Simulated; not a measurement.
**Property card for NaNiO$_{2}$**

Level of theory: DFT PBE+U, scalar-relativistic, plane waves, PAW.

Plane waves to 420 eV, a k mesh through Γ of 18×18×18 on the computed 4-atom cell and Gaussian smearing (0.10 eV); U_eff Ni 6.20 eV on the d shells (Löwdin-orthogonalised atomic orbitals); collinear spin from starting moments 0 1.56 -0.24 -0.24 μB.

The structure is relaxed at this level of theory with its symmetry kept. Whether it is the stable form of this composition wasn't checked.

It takes space group R-3m (No. 166, trigonal). The conventional cell has a = 3.027 Å, b = 3.027 Å, c = 15.960 Å, α = 90.00°, β = 90.00°, γ = 120.00°. Na (site symmetry -3m) is surrounded by 6 O at 2.38 Å. Around Ni (site symmetry -3m) lie 6 O at 2.04 Å. O (site symmetry 3m) is surrounded by 3 Ni at 2.04 Å.

| Property | Result |
| --- | --- |
| Volume per atom | 10.56 Å³ |
| Kohn–Sham band gap | none (metal) |
| Density of states at the Fermi level | 2.73 states/eV per cell |
| Löwdin character within 0.5 eV of the Fermi level | O 2p 83 %, Ni 3d 15 % |
| Bader charges (e) | Na (1 in the cell) 0.85, Ni (1 in the cell) 1.30, O (2 in the cell) -1.07 |
| Total moment | 1.00 μB per cell |
| Site moments (μB; atoms counted from 1 over the whole cell) | Ni (atom 2) 1.42, O (atom 3) -0.22, O (atom 4) -0.22 |

The state reached may not be the lowest one. The cell holds one magnetic atom, so it can only be ferromagnetic; an antiferromagnetic order may lie lower.

Only this magnetic start was tried.

Cost: 1 run of about 6 core-minutes, on Arm Neoverse V1 (shared hosts).